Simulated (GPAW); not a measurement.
ScB2:

```
Sc B
1.0
     3.15000    0.00000    0.00000
    -1.57500    2.72798    0.00000
     0.00000    0.00000    3.52000
Sc B
1 2
Direct
  0.00000 0.00000 0.00000
  0.66667 0.33333 0.50000
  0.33333 0.66667 0.50000
```

| Property | Result |
| --- | --- |
| Program | GPAW 26.7.0 |
| Task | single point |
| Functional | PBE |
| Potentials or basis | GPAW PAW data sets (gpaw-data 1.2.1) |
| Cutoff | 800 eV |
| Basis | pw |
| k mesh | 10 × 10 × 8 |
| Occupations | fermi-dirac, width 0.05 eV |
| Spin | no spin polarisation |

On this cell: pressure -1.3 GPa; largest force under 0.003 eV/Å; band gap on the k mesh none (metal or under the smearing width).

The same run follows on a disturbed copy (atoms moved at random, drawn with an rms of 0.05 Å):

```
CELL_PARAMETERS angstrom
3.15000 0.00000 0.00000
-1.57500 2.72798 0.00000
0.00000 0.00000 3.52000
ATOMIC_POSITIONS crystal
Sc 0.00754 0.99281 0.99273
B 0.64789 0.34442 0.50063
B 0.34732 0.66109 0.48738
```

What changes?

The energy (extrapolated to zero smearing) moves by +48.0 meV/atom; pressure 0.4 GPa; largest force 2.162 eV/Å; band gap on the k mesh none (metal or under the smearing width).

Forces in eV/Å, atoms in the order of the input:
```
Sc  -0.401  0.224  0.049
B    1.938 -0.896 -0.340
B   -1.538  0.672  0.291
```

Stress tensor (GPa, compression positive):
```
 0.89  0.14 -0.03
 0.14 -0.17 -0.03
-0.03 -0.03  0.50
```

Cost: of two timed runs behind this (PBE single point; inputs of 3 atoms), the shorter took 46 s of wall time and the longer 4.2 min, on one thread of Arm Neoverse V1. The hosts were shared with other jobs.
